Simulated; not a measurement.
Runs of the program on LaBi. It takes space group Fm-3m (No. 225, cubic). The conventional cell has a = 6.565 Å, b = 6.565 Å, c = 6.565 Å, α = 90.00°, β = 90.00°, γ = 90.00°. Bi (site symmetry m-3m) is surrounded by 6 La at 3.28 Å. Around La (site symmetry m-3m) lie 6 Bi at 3.28 Å.

```csv
level,cutoff (eV),gap on the mesh (eV),pressure (GPa),relaxed volume (Å³/atom)
BLYP,420,none,0.0,39.16
RPBE,420,none,0.0,38.07
PBEsol,420,none,0.0,35.25
LDA,420,none,0.0,(b)
r2SCAN,500,none,0.0,36.95
revPBE,420,none,0.0,(a)
```

Alike in all rows: task relaxation of cell and atoms; potentials or basis built-in PAW; no spin polarisation; cell relaxed; k mesh 7 × 7 × 7; smearing fermi-dirac 0.05 eV.

**Question.** Estimate the missing entries.

**Answer.** (a) 37.75; (b) 34.41.

Caveats: the plane-wave basis is chosen anew once the cell has moved, so the energies of steps on either side of that aren't comparable; spin-orbit coupling is left out, which moves the levels of the heavy elements; the PAW data sets come from PBE, with cores solved anew for the run's functional, which leaves a small shift of forces and pressure; the magnetic or orbital state may not be the lowest (some runs).

A k mesh can miss the band edges, and the runs leave out spin-orbit coupling on Bi, La.

A gap of «none» marks a metal or a gap under the smearing width.

Runs at the PBE level aren't shown here.

Wall-clock times with 2 atoms in the input: LDA cell relaxation, 1.4 s; PBEsol cell relaxation, 1.5 s; revPBE cell relaxation, 1.9 s; RPBE cell relaxation, 1.9 s; BLYP cell relaxation, 2 s; r2SCAN cell relaxation, 4.1 s. They ran on 2 threads of AMD EPYC 9R45 (Zen 5). Each time covers all that its run computed. The hosts were shared, so the times are rough. The program was a development build.
